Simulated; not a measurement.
These are results of DFT PBE, scalar-relativistic, plane waves, PAW, and for the lanthanide a 4f-in-core norm-conserving potential, in the program, not measurements. All cells share a 690 eV cutoff and Γ-centred k meshes spaced about 0.3 Å⁻¹ or finer (0.25 for metals, 2π included). No spin polarisation.

This relaxed SmZn cell comes from a structure search over trial cells.

```cif
data_structure
_symmetry_space_group_name_H-M 'P 1'
_symmetry_Int_Tables_number 1
_cell_length_a 3.6250
_cell_length_b 3.6250
_cell_length_c 3.6250
_cell_angle_alpha 90.000
_cell_angle_beta 90.000
_cell_angle_gamma 90.000
_cell_volume 47.63
loop_
_atom_site_label
_atom_site_type_symbol
_atom_site_fract_x
_atom_site_fract_y
_atom_site_fract_z
_atom_site_occupancy
Sm1 Sm 0.50000 0.50000 0.50000 1
Zn1 Zn 0.00000 0.00000 0.00000 1
```

Question: Is this structure dynamically stable?

Answer: As far as tested, yes. The phonons at Γ show no imaginary mode. (Phonon run: 12×12×12 k mesh, Gaussian smearing of 0.10 eV.) After random moves of the atoms it relaxes back. Other q points weren't tested. The optical modes at Γ lie at 123 cm⁻¹. The cell is of the caesium chloride type. Sm is surrounded by 8 Zn at 3.14 Å and 6 Sm at 3.62 Å; Zn is surrounded by 8 Sm at 3.14 Å and 6 Zn at 3.62 Å. It has the structure into which a cell as deposited in COD relaxes.

Phonons of metals hang on the k mesh and the smearing.

The lanthanide is trivalent by construction, without f bands, f moments or other valences.

Wall time of the runs, where recorded: PBE cell relaxation (3 runs, 2 atoms), 85 s to 3.5 min each on one thread; PBE phonon run, 2.1 min on 3 threads. They ran on Intel Xeon at 2.5 GHz (Skylake/Cascade Lake). Launch command of the longest: `dft run input.yaml --threads 1 --pin off --max-ram 2816MiB --backend cpu --events-out ev --progress --plain --runs-dir out`. The times give a sense of scale, and aren't a controlled comparison. The hosts were shared, and the program was a development build.
